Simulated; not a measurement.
**Band structure of CdAu**

```xyz
4
Lattice="4.7645 0.0000 0.0000 0.0000 3.1540 0.0000 0.0000 0.0000 4.8644" Properties=species:S:1:pos:R:3 pbc="T T T"
Cd    1.1911    0.0000    1.5177
Cd    3.5734    0.0000    3.3467
Au    1.1911    1.5770    3.9499
Au    3.5734    1.5770    0.9145
```

Atom numbers follow the list: Cd1, Cd2, Au3, Au4.

The cell comes from COD entry 1510072, which wasn't checked; take it as a given geometry.

No spin–orbit coupling, which matters for the heavy atoms here.

All numbers below come from an electronic-structure code, DFT, PBE, all-electron LAPW, scalar-relativistic.

Numerical set-up: a Γ-centred 7×10×7 k mesh, Fermi–Dirac smearing of 0.08 eV, basis error target 1 meV/atom, no spin polarisation.

Points in fractions of the reciprocal vectors of this cell: Γ (0, 0, 0), X (0.5, 0, 0), S (0.5, 0.5, 0), Y (0, 0.5, 0), Z (0, 0, 0.5), U (0.5, 0, 0.5), R (0.5, 0.5, 0.5), T (0, 0.5, 0.5). The path joins them by straight lines in the order Γ–X–S–Y–Γ–Z–U–R–T; legs that retrace an earlier one aren't tabulated. Energies are in eV from the Fermi level.

(1) Is there a gap?

(2) List the levels between -20 and 10 eV at the symmetry points.

Results:

(1) none: bands cross the Fermi level, a metal.

(2) 
Γ: -9.76, -9.68, -9.62, -9.51, -9.33, -8.99, -8.96, -8.78, -8.74, -8.63, -8.46, -6.18, -5.27, -5.17, -4.99, -4.19, -3.93, -3.82, -3.57, -3.55, -3.49, -1.84, -1.39, -0.24, 1.82, 4.80, 5.29, 6.29, 7.28
X: -9.45 (×2), -9.39 (×2), -8.97 (×2), -8.94 (×2), -8.63 (×2), -7.58 (×2), -5.20 (×2), -5.03 (×2), -4.06 (×2), -4.01 (×2), -3.60 (×2), 0.01 (×2), 2.58 (×2), 9.17 (×2), 9.29 (×2)
S: -9.47 (×2), -9.19 (×2), -9.09 (×2), -8.81 (×2), -8.51 (×2), -5.74 (×2), -5.19 (×2), -5.15 (×2), -4.76 (×2), -3.43 (×2), -1.35 (×2), -1.16 (×2), 4.87 (×2), 5.15 (×2), 6.37 (×2), 6.78 (×2)
Y: -9.41, -9.34, -9.31, -9.28, -9.06, -9.01, -8.93, -8.67, -8.46, -8.25, -6.68, -5.79, -5.66, -5.57, -5.19, -4.83, -4.42, -4.31, -3.86, -3.31, -2.96, -2.01, 2.25, 2.67, 3.75, 3.83, 4.16, 4.65, 4.95, 5.21
Z: -9.49, -9.39, -9.29, -9.25, -9.03, -8.91, -8.75, -8.73, -8.70, -8.67, -7.80, -7.57, -5.50, -5.36, -5.09, -4.99, -4.58, -4.14 (×2), -4.01, -3.97, -3.46, 1.23, 1.49, 1.89, 2.07, 8.15, 8.81, 9.25, 9.29
U: -9.40 (×2), -9.16 (×2), -8.89 (×2), -8.85 (×2), -8.57 (×2), -6.90 (×2), -5.54 (×2), -5.10 (×2), -4.54 (×2), -4.37 (×2), -3.65 (×2), -2.82 (×2), 9.68 (×2), 9.92 (×2)
R: -9.74 (×2), -9.32 (×2), -9.14 (×2), -9.07 (×2), -8.31 (×2), -5.99 (×2), -4.82 (×2), -4.12 (×2), -3.90 (×2), -3.19 (×2), -1.40 (×2), -1.21 (×2), 0.81 (×2), 2.43 (×2)
T: -9.57, -9.46, -9.45, -9.42, -9.14, -8.95, -8.93, -8.83, -8.73, -8.37, -5.85, -5.23, -5.18, -5.08, -4.98, -4.93, -4.83, -3.66, -3.60 (×2), -1.65, -1.63, -1.13, -0.73, 4.22, 4.77, 5.24, 5.45, 5.55, 5.80, 7.83, 8.60, 9.24, 9.87

Cost: the run behind this (4 atoms in its input) needed 1.9 min on one thread of Intel Xeon 6975P-C (Granite Rapids), with a peak memory of 1.2 GiB. The command was `dft run input.yaml --threads 1 --pin off --max-ram 3072MiB --backend cpu --events-out ev --progress --plain --runs-dir out`. The host was shared with other jobs. The program was a development build.
